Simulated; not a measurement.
**MgF₂: short molecular dynamics at 1800 K**

All numbers below come from an electronic-structure code, DFT PBEsol, scalar-relativistic, plane waves, PAW. Cutoff 420 eV, shifted (0.5, 0.5, 0.5 steps) 2×2×2 k-points, Fermi–Dirac smearing of 0.16 eV. The mesh is coarse. No spin polarisation.

18 atoms, starting at 1.06 times the perfect crystal's volume (space group Pnnm, the cell as given, not relaxed at this level); Langevin thermostat at 1800 K (friction 0.02 fs⁻¹), fixed cell; 60 steps of 2 fs. The run is short and not equilibrated.

First frame:

```
Mg F
1.0
     4.73506    0.00000   -3.15298
     0.00000    4.82782   -3.15298
     4.73506    4.82782    3.15298
Mg F
6 12
Direct
  0.00000 0.00000 0.50000
  0.66667 0.66667 0.83333
  0.33333 0.33333 0.16667
  0.00000 0.00000 0.00000
  0.66667 0.66667 0.33333
  0.33333 0.33333 0.66667
  0.29728 0.69127 0.48855
  0.96395 0.35793 0.82188
  0.63062 0.02460 0.15522
  0.70272 0.30873 0.51145
  0.36938 0.97540 0.84478
  0.03605 0.64207 0.17812
  0.08383 0.11818 0.20201
  0.75049 0.78485 0.53534
  0.41716 0.45151 0.86867
  0.24951 0.21515 0.46466
  0.91617 0.88182 0.79799
  0.58284 0.54849 0.13133
```

- Mean temperature over the second half: 1755 K
- Mean pressure over the second half (kinetic part included): -1.4 GPa
- Mean potential energy above the perfect crystal (as given, at volume ratio 1; besides heat the difference comes from the volume, 6 % larger, and the crystal's own forces of up to 0.10 eV/Å and pressure of -3.3 GPa; its own run had another smearing, without effect beside its gap): 252 meV/atom
- Mean-square drift of F from first to last step (mean shift of all atoms removed): 0.27 Å²
- Mean-square drift of Mg from first to last step (mean shift of all atoms removed): 0.19 Å²

Pair distribution functions g(r), second half of the run, up to half the cell's height:

| r (Å) | F-F | F-Mg |
| --- | --- | --- |
| 1.45 | 0.0 | 0.0 |
| 1.55 | 0.0 | 0.1 |
| 1.65 | 0.0 | 0.1 |
| 1.75 | 0.0 | 0.6 |
| 1.85 | 0.0 | 2.4 |
| 1.95 | 0.0 | 4.2 |
| 2.05 | 0.0 | 5.1 |
| 2.15 | 0.0 | 3.6 |
| 2.25 | 0.3 | 1.8 |
| 2.35 | 0.1 | 0.6 |
| 2.45 | 0.8 | 0.6 |
| 2.55 | 1.4 | 0.5 |

Along the run (potential energy from its first value; pressure with the kinetic part):

```csv
t (fs),T (K),ΔE_pot (meV/atom),P (GPa)
0.0,1700,0.0,-5.8
4.0,1439,9.7,-5.7
8.0,1318,33.6,-5.0
12.0,1047,61.6,-4.4
16.0,919,86.6,-3.7
20.0,1082,101.7,-3.1
24.0,985,113.0,-2.9
28.0,1337,128.9,-2.1
32.0,1214,149.6,-1.6
36.0,1197,167.4,-1.0
40.0,1190,174.5,-0.6
44.0,1210,181.5,-0.3
48.0,1252,191.2,-0.1
52.0,1376,196.1,-0.1
56.0,1432,190.3,-0.5
60.0,1627,179.1,-0.9
64.0,1753,166.6,-1.6
68.0,1976,159.2,-2.0
72.0,1939,159.2,-2.2
76.0,2255,171.0,-1.5
80.0,1899,197.8,-0.8
84.0,1447,224.0,-0.2
88.0,1640,235.5,0.2
92.0,1614,241.0,-0.3
96.0,1966,232.5,-1.3
100.0,1912,232.4,-2.5
104.0,1689,249.9,-2.8
108.0,1604,280.0,-2.3
112.0,1550,312.9,-1.5
116.0,1570,324.4,-1.1
120.0,1864,292.9,-1.5
```

Cost: 1 run of about 12 core-minutes (earlier runs that led there not counted), on Arm Neoverse N1 (shared hosts).